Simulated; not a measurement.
Cu: the effect of functional

Cu:

```
CELL_PARAMETERS angstrom
2.55088 0.00000 0.00000
-1.27544 2.20913 0.00000
0.00000 0.00000 4.13981
ATOMIC_POSITIONS crystal
Cu 0.66667 0.33333 0.75000
Cu 0.33333 0.66667 0.25000
```

This isn't the form of Cu at room conditions, which is fcc.

The cell isn't the ideal one: volume scaled by 1.02.

Alike in all runs:

| Quantity | Value |
| --- | --- |
| Program | unnamed code |
| Task | single point |
| Potentials or basis | all-electron LAPW, scalar-relativistic |
| Cutoff | 299 eV (chosen from the basis error) |
| Basis error allowed | 0.001 eV/atom |
| k mesh | 12 × 12 × 7 |
| Occupations | fermi-dirac, width 0.05 eV |
| Spin | no spin polarisation |

```tsv
functional	pressure (GPa)
LDA	-10.6
PBEsol	?
r2SCAN	-2.8
```

Q: What does the run with functional PBEsol give?

A: Pressure -4.4 GPa.

Time and hardware: 3 timed runs behind this (inputs of 2 atoms) needed 10 to 12 s of wall time each, on one thread of AMD EPYC 7R43 (Zen 3). The hosts were shared, and the program was a development build.
